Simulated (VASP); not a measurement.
# TiH (I4mm) in VASP: notebook

Runs on TiH. Level: LDA. Tasks: single point.

All numbers are computed with VASP 6.6.1; they aren't measurements. Logs are shortened: lines on timing, memory, paths and dates and some standing lists are left out, and cuts for length are marked.

## Step 1: The cell of the first run

The structure is tetragonal, space group I4mm (No. 107). The conventional cell has a = 2.901 Å, b = 2.901 Å, c = 4.103 Å, α = 90.00°, β = 90.00°, γ = 90.00°. Ti (site symmetry 4mm) has 6 H at 2.01 to 2.09 Å as nearest neighbours. H (site symmetry 4mm) is surrounded by 6 Ti at 2.01 to 2.09 Å.

The cell comes from a database or a generator and needn't be the stable form of this composition.

## Step 2: Single point, LDA (mode 4 frozen in at -0.037 Å and mode 5 at +0.000 Å (largest displacements))

The input, INCAR:

```
PREC = Accurate ; ENCUT = 520
EDIFF = 1E-6 ; ISMEAR = 0
SIGMA = 0.15 ; LREAL = False
LASPH = True ; NELM = 100
ALGO = Normal ; ISIF = 2
LWAVE = False ; LCHARG = True
GGA = CA ; LELF = True
LVHAR = True ; NBANDS = 14
```

The input, KPOINTS:

```
Automatic mesh
0
Gamma
  18 18 18
```

The input, POSCAR:

```
TiH
1.0
    0.0000000000      2.0516219871      2.0516219871
    2.0516219871      0.0000000000      2.0516219871
    2.0516219871      2.0516219871      0.0000000000
Ti H
1 1
Direct
   -0.0001909149      0.0001909149      0.0001909149
    0.5090659976      0.4909340024      0.4909340024
```

Potentials or basis: VASP PAW LDA potentials, release 64 (Ti_sv, H).

Started as:

```sh
cat potpaw_LDA.64/Ti_sv/POTCAR potpaw_LDA.64/H/POTCAR > POTCAR
mpirun -np 1 vasp_std > vasp.out
```

OUTCAR:

```text
PREC = Accurate
   ENCUT = 520
   EDIFF = 1E-6
   ISMEAR = 0
   LREAL = False
   LASPH = True
   NELM = 100
   ISIF = 2
   GGA = CA

 ion  position               nearest neighbor table
   1  1.000  0.000  0.000-
   2  0.509  0.491  0.491-

  LATTYP: Found a face centered cubic cell.
 ALAT       =     4.1032439742

  Lattice vectors:

 A1 = (   0.0000000000,   2.0516219871,   2.0516219871)
 A2 = (   2.0516219871,   0.0000000000,   2.0516219871)
 A3 = (   2.0516219871,   2.0516219871,   0.0000000000)

Analysis of symmetry for initial positions (statically):
=====================================================================
 Subroutine PRICEL returns:
 Original cell was already a primitive cell.

 Routine SETGRP: Setting up the symmetry group for a
 face centered cubic supercell.

 Subroutine GETGRP returns: Found  8 space group operations
 (whereof  8 operations were pure point group operations)
 out of a pool of 48 trial point group operations.

The static configuration has the point symmetry C_4v.

Analysis of symmetry for dynamics (positions and initial velocities):
=====================================================================
 Subroutine PRICEL returns:
 Original cell was already a primitive cell.

 Routine SETGRP: Setting up the symmetry group for a
 face centered cubic supercell.

 Subroutine GETGRP returns: Found  8 space group operations
 (whereof  8 operations were pure point group operations)
 out of a pool of 48 trial point group operations.

The dynamic configuration has the point symmetry C_4v.

 Subroutine INISYM returns: Found  8 space group operations
 (whereof  8 operations are pure point group operations),
 and found     1 'primitive' translations

----------------------------------------------------------------------------------------

                                     Primitive cell

  volume of cell :      17.2712

  direct lattice vectors                    reciprocal lattice vectors
     0.000000000  2.051621987  2.051621987    -0.243709613  0.243709613  0.243709613
     2.051621987  0.000000000  2.051621987     0.243709613 -0.243709613  0.243709613
     2.051621987  2.051621987  0.000000000     0.243709613  0.243709613 -0.243709613

  length of vectors
     2.901431639  2.901431639  2.901431639     0.422117432  0.422117432  0.422117432

  position of ions in fractional coordinates (direct lattice)
     0.999809085  0.000190915  0.000190915
     0.509065998  0.490934002  0.490934002

  ion indices of the primitive-cell ions
   primitive index   ion index
                 1           1
                 2           2

----------------------------------------------------------------------------------------

 KPOINTS: Automatic mesh

Automatic generation of k-mesh.
 Grid dimensions read from file:
 generate k-points for:   18   18   18

 Generating k-lattice:

  Cartesian coordinates                     Fractional coordinates (reciprocal lattice)
    -0.013539423  0.013539423  0.013539423     0.055555556  0.000000000  0.000000000
     0.013539423 -0.013539423  0.013539423     0.000000000  0.055555556  0.000000000
     0.013539423  0.013539423 -0.013539423     0.000000000  0.000000000  0.055555556

  Length of vectors
     0.023450968  0.023450968  0.023450968

  Shift w.r.t. Gamma in fractional coordinates (k-lattice)
     0.000000000  0.000000000  0.000000000

 Subroutine IBZKPT returns following result:
 ===========================================

 Found    480 irreducible k-points:

 Following reciprocal coordinates:
            Coordinates               Weight
  0.000000  0.000000  0.000000      1.000000
  0.055556  0.000000  0.000000      8.000000
  0.111111  0.000000  0.000000      8.000000
  0.166667  0.000000  0.000000      8.000000
  0.222222  0.000000  0.000000      8.000000
  0.277778  0.000000  0.000000      8.000000
[... 16 lines left out ...]
  0.388889  0.055556  0.000000     16.000000
  0.000000  0.388889  0.055556      8.000000
 [... further k-points ...]
   k-points           NKPTS =    480   k-points in BZ     NKDIM =    480   number of bands    NBANDS=     14
   number of dos      NEDOS =    301   number of ions     NIONS =      2
   total plane-waves  NPLWV =  13824
   dimension x,y,z NGX =    24 NGY =   24 NGZ =   24
   dimension x,y,z NGXF=    48 NGYF=   48 NGZF=   48
   ions per type =               1   1
   NGX,Y,Z   is equivalent  to a cutoff of  13.75, 13.75, 13.75 a.u.
   NGXF,Y,Z  is equivalent  to a cutoff of  27.50, 27.50, 27.50 a.u.
 SYSTEM =  unknown system
   PREC   = accura    normal or accurate (medium, high low for compatibility)
   ISTART =      0    job   : 0-new  1-cont  2-samecut
   ICHARG =      2    charge: 1-file 2-atom 10-const
   ISPIN  =      1    spin polarized calculation?
   LNONCOLLINEAR =      F non collinear calculations
   LSORBIT =      F    spin-orbit coupling
   LASPH  =      T    aspherical Exc in radial PAW
   ENCUT  =  520.0 eV  38.22 Ry    6.18 a.u.   5.39  5.39  5.39*2*pi/ulx,y,z
   NELM   =    100;   NELMIN=  2; NELMDL= -5     # of ELM steps
   EDIFF  = 0.1E-05   stopping-criterion for ELM
   LREAL  =      F    real-space projection
   EDIFFG = 0.1E-04   stopping-criterion for IOM
   NSW    =      0    number of steps for IOM
   IBRION =     -1    ionic relax: 0-MD 1-quasi-New 2-CG
   NFREE  =      0    steps in history (QN), initial steepest desc. (CG)
   ISIF   =      2    stress and relaxation
   ISYM   =      2    0-nonsym 1-usesym 2-fastsym
   POTIM  = 0.5000    time-step for ionic-motion
   TEBEG  =    0.0;   TEEND  =   0.0 temperature during run
   PSTRESS=    0.0 pullay stress
   NELECT =      13.0000    total number of electrons
   NUPDOWN=      -1.0000    fix difference up-down
   EMIN   =  10.00;   EMAX   =-10.00  energy-range for DOS
   EFERMI =   0.00;   METHOD = LEGACY
   ISMEAR =     0;   SIGMA  =   0.15  broadening in eV -4-tet -1-fermi 0-gaus
   EFERMI_NEDOS =   21; number of points for ismear=-14 and -15
   IALGO  =     38    algorithm
   IMIX   =      4    mixing-type and parameters
     AMIX     =   0.40;   BMIX     =  1.00
     AMIX_MAG =   1.60;   BMIX_MAG =  1.00
  volume/ion in A,a.u.               =       8.64        58.28
  Fermi-wavevector in a.u.,A,eV,Ry     =   1.489185  2.814151 30.173252  2.217671
  Thomas-Fermi vector in A             =   2.602125
   LORBIT       =      0    0 simple, 1 ext, 2 COOP (PROOUT), +10 PAW based schemes
   GGA     = CA    functional components
   LHFCALC =     F    Hartree Fock is set to
   AEXX    =    0.0000 exact exchange contribution
   IVDW    =     0    specifies the selected vdW correction
   LEPSILON=     F    determine dielectric tensor
   LRPA    =     F    only Hartree local field effects (RPA)
 non-spin polarized calculation
 Gauss-broadening in eV      SIGMA  =   0.15
  energy-cutoff  :      520.00
  volume of cell :       17.27
 maximum number of plane-waves:       483
 NGX is ok and might be reduce to    24
   NGX = 11   NGY = 11   NGZ = 11

 number of electron      13.0000003 magnetization

 Free energy of the ion-electron system (eV)
  ---------------------------------------------------
  ext. energy  EPLUGINS =         0.00000000
  ---------------------------------------------------
  free energy    TOTEN  =       -12.90136024 eV

  energy without entropy =      -12.87948188  energy(sigma->0) =      -12.89042106

 E-fermi :   9.1747     XC(G=0): -12.4691

 val. band max:        9.1745518809   @ k =  -0.4444   0.1667   0.0000
 cond. band min:       9.1750176402   @ k =   0.0000  -0.4444   0.1667
 fundamental gap:      0.0004657593
 Fermi energy:         9.1746636167

 k-point     1 :       0.0000    0.0000    0.0000
  band No.  band energies     occupation
      1     -46.7743      2.00000
      2     -23.0226      2.00000
      3     -23.0225      2.00000
      4     -23.0225      2.00000
      5      -0.4692      2.00000
      6       9.8508      0.00000
      7       9.8508      0.00000
      8       9.8518      0.00000
      9      11.4097      0.00000
     10      11.4112      0.00000
     11      20.4681      0.00000
     12      24.1176      0.00000
     13      25.9291      0.00000
     14      25.9291      0.00000

 k-point     2 :       0.0556    0.0000    0.0000
  band No.  band energies     occupation
      1     -46.7701      2.00000
      2     -23.0471      2.00000
      3     -23.0254      2.00000
      4     -23.0254      2.00000
      5      -0.3773      2.00000
      6       9.7790      0.00000
      7       9.8881      0.00000
      8       9.8888      0.00000
      9      11.3742      0.00000
     10      11.3759      0.00000
     11      20.0453      0.00000
     12      24.2084      0.00000
     13      26.0077      0.00000
     14      26.0382      0.00000

 k-point     3 :       0.1111    0.0000    0.0000
  band No.  band energies     occupation
      1     -46.7579      2.00000
      2     -23.1172      2.00000
      3     -23.0334      2.00000
      4     -23.0334      2.00000
      5      -0.1066      2.00000
      6       9.5688      0.00020
      7       9.9804      0.00000
      8       9.9810      0.00000
      9      11.2944      0.00000
     10      11.2964      0.00000
     11      19.1140      0.00000
     12      24.3788      0.00000
     13      26.3108      0.00000
     14      26.3446      0.00000
[... 324 lines left out ...]
 k-point    23 :       0.3889    0.0556    0.0000
  band No.  band energies     occupation
      1     -46.6525      2.00000
      2     -23.6765      2.00000
      3     -23.1129      2.00000
      4     -23.1063      2.00000
      5       2.8725      2.00000
      6       7.1794      2.00000
      7       9.5066      0.00175
      8       9.6730      0.00000
      9      12.0996      0.00000
     10      12.3938      0.00000
     11      16.4277      0.00000
     12      20.6386      0.00000
     13      26.6583      0.00000
     14      28.2983      0.00000

 k-point    24 :       0.0000    0.3889    0.0556
  band No.  band energies     occupation
      1     -46.6525      2.00000
      2     -23.6765      2.00000
      3     -23.1129      2.00000
      4     -23.1062      2.00000
      5       2.8728      2.00000
      6       7.1793      2.00000
      7       9.5062      0.00178
      8       9.6732      0.00000
      9      12.0986      0.00000
     10      12.3944      0.00000
     11      16.4281      0.00000
     12      20.6388      0.00000
     13      26.6622      0.00000
     14      28.2973      0.00000

 [... further k-points ...]

------------------------ aborting loop because EDIFF is reached ----------------------------------------

  FORCE on cell =-STRESS in cart. coord.  units (eV):
  Direction    XX          YY          ZZ          XY          YZ          ZX
  --------------------------------------------------------------------------------------
  -------------------------------------------------------------------------------------
  Total        0.0463739      0.0052534      0.0052534     -0.0000000      0.0000000      0.0000000
  in kB        4.3019216      0.4873341      0.4873341     -0.0000000      0.0000000      0.0000000
  external PRESSURE =       1.7588633 kB  Pullay stress =       0.0000000 kB

 VOLUME and BASIS-vectors are now :
 -----------------------------------------------------------------------------
  energy-cutoff  :      520.00
  volume of cell :       17.27
      direct lattice vectors                 reciprocal lattice vectors
     0.000000000  2.051621987  2.051621987    -0.243709613  0.243709613  0.243709613
     2.051621987  0.000000000  2.051621987     0.243709613 -0.243709613  0.243709613
     2.051621987  2.051621987  0.000000000     0.243709613  0.243709613 -0.243709613

 POSITION                                       TOTAL-FORCE (eV/Angst)
 -----------------------------------------------------------------------------------
      0.00078      2.05162      2.05162        -0.128545      0.000000      0.000000
      2.01442      2.05162      2.05162         0.128545      0.000000      0.000000
 -----------------------------------------------------------------------------------
    total drift:                               -0.000017      0.000000      0.000000

  FREE ENERGIE OF THE ION-ELECTRON SYSTEM (eV)
  ---------------------------------------------------
  free  energy   TOTEN  =       -12.9013602403 eV

  energy  without entropy=      -12.8794818771  energy(sigma->0) =      -12.89042106
```

Run time: 1.8 min. Hardware: 1 thread of Intel Xeon Platinum 8375C at 2.90GHz (Ice Lake), shared host; peak memory 0.23 GiB.

Results:

- Free energy: -12.9014 eV
- Pressure: 0.2 GPa
- Largest force: 0.129 eV/Å
- Band gap on the k mesh: none (metal or under the smearing width)

Forces in eV/Å, atoms in the order of the input:
```
Ti  -0.129  0.000  0.000
H    0.129  0.000  0.000
```

Stress tensor (GPa, compression positive):
```
0.43 0.00 0.00
0.00 0.05 0.00
0.00 0.00 0.05
```

## Step 3: Single point, LDA (mode 4 frozen in at -0.186 Å and mode 5 at -0.074 Å (largest displacements))

The input, INCAR:

```
SYSTEM = TiH
  PREC = Accurate
  ENCUT = 520
  EDIFF = 1E-6
  ISMEAR = 0
  SIGMA = 0.15
  LREAL = .FALSE.
  LASPH = .TRUE.
  NELM = 100
  ALGO = Fast
  ISIF = 2
  LWAVE = .FALSE.
  LCHARG = .FALSE.
  GGA = CA
  NBANDS = 14
```

The input, KPOINTS:

```
Automatic mesh
0
G
  18 18 18
  0 0 0
```

The input, POSCAR:

```
TiH
1.0
    0.0000000000      2.0516219871      2.0516219871
    2.0516219871      0.0000000000      2.0516219871
    2.0516219871      2.0516219871      0.0000000000
Ti H
1 1
Direct
   -0.0005727448      0.0005727448      0.0013364046
    0.5271979928      0.4728020072      0.4365380168
```

Potentials or basis: VASP PAW LDA potentials, release 64 (Ti_sv, H).

Started as:

```sh
cat potpaw_LDA.64/Ti_sv/POTCAR potpaw_LDA.64/H/POTCAR > POTCAR
mpirun -np 1 vasp_std > vasp.out
```

It took 9.6 min on 1 thread of Intel Xeon Platinum 8375C at 2.90GHz (Ice Lake), shared host; peak memory 0.46 GiB.

Results (log left out):

* Free energy: -12.8295 eV
* Pressure: 1.8 GPa
* Largest force: 0.769 eV/Å
* Band gap on the k mesh: none (metal or under the smearing width)

Forces in eV/Å, atoms in the order of the input:
```
Ti  -0.738 -0.216  0.000
H    0.738  0.216  0.000
```

Stress tensor (GPa, compression positive):
```
 7.63 -0.48  0.00
-0.48 -0.44  0.00
 0.00  0.00 -1.88
```

Levels at points of the mesh, in eV from the Fermi level:
```
           k point  band 3  band 4  band 5  band 6  band 7  band 8  band 9  band 10  band 11  band 12
(0.00, 0.00, 0.00)  -32.18  -32.18   -9.60    0.67    0.67    0.69    2.21     2.25    10.95    14.93
(0.50, 0.00, 0.00)  -32.28  -32.28   -5.01   -3.19    0.25    0.26    3.48     3.50     7.69     9.90
(0.00, 0.00, 0.50)  -32.28  -32.27   -5.10   -3.06    0.24    0.24    3.49     3.50     7.54     9.86
(0.50, 0.50, 0.00)  -32.45  -32.44   -7.00   -2.04    1.92    3.36    3.89     3.89     6.87    10.18
(0.00, 0.50, 0.50)  -32.45  -32.44   -7.01   -2.01    1.75    3.39    3.89     3.89     7.45    10.14
(0.50, 0.00, 0.50)  -32.45  -32.44   -7.00   -2.03    1.89    3.36    3.89     3.89     6.96    10.19
```
